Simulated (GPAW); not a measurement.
Set up this calculation in GPAW 26.7.0, as an ASE script.

| Property | Result |
| --- | --- |
| Task | equation of state |
| Functional | r2SCAN |
| Potentials or basis | GPAW PAW data sets (gpaw-data 1.2.1) |
| Cutoff | 600 eV |
| Basis | pw |
| k mesh | 8 × 8 × 8 |
| Occupations | fermi-dirac, width 0.05 eV |
| Spin | no spin polarisation |
| Maxiter | 150 |
| Eos scales | [0.94, 0.96, 0.98, 1.0, 1.02, 1.04, 1.06] |

InPd:

```
In Pd
1.0
     3.27188    0.00000    0.00000
     0.00000    3.27188    0.00000
     0.00000    0.00000    3.27188
In Pd
1 1
Direct
  0.00000 0.00000 0.00000
  0.50000 0.50000 0.50000
```

The cell comes from a database or a generator and needn't be the stable form of this composition.

The input as run:

run.py

```python
from ase import Atoms
from ase.eos import EquationOfState
from ase.io import Trajectory
from ase.units import GPa
from gpaw import GPAW, PW

atoms = Atoms(['In', 'Pd'],
              cell=[[3.27188478, 0.0, 0.0],
                    [0.0, 3.27188478, 0.0],
                    [0.0, 0.0, 3.27188478]],
              scaled_positions=[[0.0, 0.0, 0.0],
                                [0.5, 0.5, 0.5]],
              pbc=True)

traj = Trajectory('eos.traj', 'w')
volumes, energies = [], []
for x in [0.94, 0.96, 0.98, 1.0, 1.02, 1.04, 1.06]:
    a = atoms.copy()
    a.set_cell(atoms.cell * x**(1 / 3), scale_atoms=True)
    calc = GPAW(mode=PW(600),
                xc='MGGA_X_R2SCAN+MGGA_C_R2SCAN',
                kpts={'size': (8, 8, 8), 'gamma': True},
                occupations={'name': 'fermi-dirac', 'width': 0.05},
                nbands=26,
                convergence={'density': 1e-05, 'energy': 1e-05},
                maxiter=150,
                txt=f'eos-{x:.2f}.txt')
    a.calc = calc
    energies.append(a.get_potential_energy(force_consistent=True))
    volumes.append(a.get_volume())
    p = -a.get_stress()[:3].mean() / GPa
    calc.write(f'eos-{x:.2f}.gpw')
    traj.write(a)
    print(f'{x:.2f} {volumes[-1]:10.4f} A^3 {energies[-1]:14.6f} eV {p:9.3f} GPa', flush=True)

v0, e0, B = EquationOfState(volumes, energies, eos='birchmurnaghan').fit()
print(f'V0 = {v0:.4f} A^3, E0 = {e0:.6f} eV, B0 = {B / GPa:.2f} GPa')
```

Potentials or basis: GPAW PAW data sets (gpaw-data 1.2.1), pw.

Run with:

```console
$ OMP_NUM_THREADS=1 python run.py
```

It gave:

| Item | Value |
| --- | --- |
| Equilibrium volume | 17.50 Å³/atom (rough: see the caveat) |
| Bulk modulus | 133 GPa (rough) |

Caveat: the PAW data sets were made with another functional, which shifts forces and pressure a little.

It took 3.1 min on 1 thread of Intel(R) Xeon(R) 6975P-C (Granite Rapids) (shared host), peak memory 1 GiB.
